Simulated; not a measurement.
## Sn2Ir: the effect of functional

Sn2Ir:

```
Ir Sn
1.0
     0.00000    3.12617    3.12617
     3.12617    0.00000    3.12617
     3.12617    3.12617    0.00000
Ir Sn
1 2
Direct
  0.00000 0.00000 0.00000
  0.75000 0.75000 0.75000
  0.25000 0.25000 0.25000
```

The cell isn't the ideal one: volume scaled by 0.96.

Alike in all runs:

* Program: an electronic-structure code
* Task: single point
* Potentials or basis: built-in PAW
* k mesh: 7 × 7 × 7
* Occupations: fermi-dirac, width 0.05 eV
* Spin: no spin polarisation

```csv
functional,cutoff,pressure (GPa)
LDA,420 eV (not typed: the program's choice for these potentials),3.1
PBEsol,420 eV (not typed: the program's choice for these potentials),6.2
r2SCAN,500 eV (not typed: the program's choice for these potentials),?
```

Q: What does the run with functional r2SCAN give?

A: Pressure 8.0 GPa.

Caveats: the PAW data sets come from PBE, with cores solved anew for the run's functional, which leaves a small shift of forces and pressure.

Wall times with 3 atoms in the input: LDA single point, 0.48 s; PBEsol single point, 0.65 s; r2SCAN single point, 1.2 s. They ran on 2 threads of AMD EPYC 9R45 (Zen 5). The times give a sense of scale, and aren't a controlled comparison. The hosts were shared, so the times are rough. The program was a development build.
